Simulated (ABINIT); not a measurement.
Write the native input for ABINIT 10.8.3 (patched build) that does the following.

| Quantity | Value |
| --- | --- |
| Task | equation of state |
| Functional | PBE |
| Potentials or basis | JTH PAW PBE v2.0 |
| Cutoff | 408 eV |
| k mesh | 8 × 8 × 4 |
| Occupations | fermi-dirac, width 0.05 eV |
| Spin | no spin polarisation |
| Fine-grid cutoff | 816.342 eV |
| Exchange and correlation inside the PAW spheres | full angular mesh (pawxcdev 0, this build's default; the released program takes 1) |

TiTeSe:

```
CELL_PARAMETERS angstrom
3.68513 0.00000 0.00000
-1.84256 3.19141 0.00000
0.00000 0.00000 6.63475
ATOMIC_POSITIONS crystal
Te 0.66667 0.33333 0.25167
Se 0.33333 0.66667 0.76962
Ti 0.00000 0.00000 0.97872
```

The cell comes from a database or a generator and needn't be the stable form of this composition.

One way to write it, as run:

run.abi

```
# Datasets: one volume each
ndtset 7
getwfk -1
scalecart1 3*0.9795861087
scalecart2 3*0.9864848297
scalecart3 3*0.9932883884
scalecart4 3*1.0000000000
scalecart5 3*1.0066227096
scalecart6 3*1.0131594038
scalecart7 3*1.0196128224

# Pseudopotentials
pp_dirpath "./"
pseudos "Te.GGA_PBE-JTH.xml, Se.GGA_PBE-JTH.xml, Ti.GGA_PBE-JTH.xml"

# Structure
acell 3*1.0
rprim
     6.9638824871     0.0000000000     0.0000000000
    -3.4819412436     6.0308991428     0.0000000000
     0.0000000000     0.0000000000    12.5378615485
ntypat 3
znucl 52 34 22
natom 3
typat 1 2 3
xred
     0.6666666667     0.3333333333     0.2516679400
     0.3333333333     0.6666666667     0.7696176800
     0.0000000000     0.0000000000     0.9787153900

# Plane-wave basis
ecut 408.170794 eV
pawecutdg 30.0

# k points
kptopt 1
ngkpt 8 8 4
nshiftk 1
shiftk 0.0 0.0 0.0

# Exchange and correlation
ixc 11

# Bands and occupations
nband 16
occopt 3
tsmear 0.05 eV

# SCF cycle
nstep 100
tolvrs 1.0e-9

# Output
iomode 3
prtwf 1
prtden 0
prteig 0
prtebands 0
enunit 2
```

Potentials or basis: JTH PAW PBE v2.0.

The run is started by

```console
$ abinit run.abi > log 2>&1
```

Results of the run:

```yaml
Equilibrium_volume: 26.22 Å³/atom
Bulk_modulus_at_fixed_shape_and_positions: 66 GPa
Pressure_derivative_of_the_bulk_modulus: 4.2
```

Caveat: pressures at fixed basis lie under the slope of the energies; the cell was scaled at fixed shape and fractional positions, which overstates the stiffness of a crystal with free parameters, most of all of layers and chains; this functional lacks dispersion, which binds the layers, so the pressure and a relaxed spacing across them are unreliable.

Run time: 2.7 min on 1 thread of Arm Neoverse V2 (shared host), peak memory 0.15 GiB.
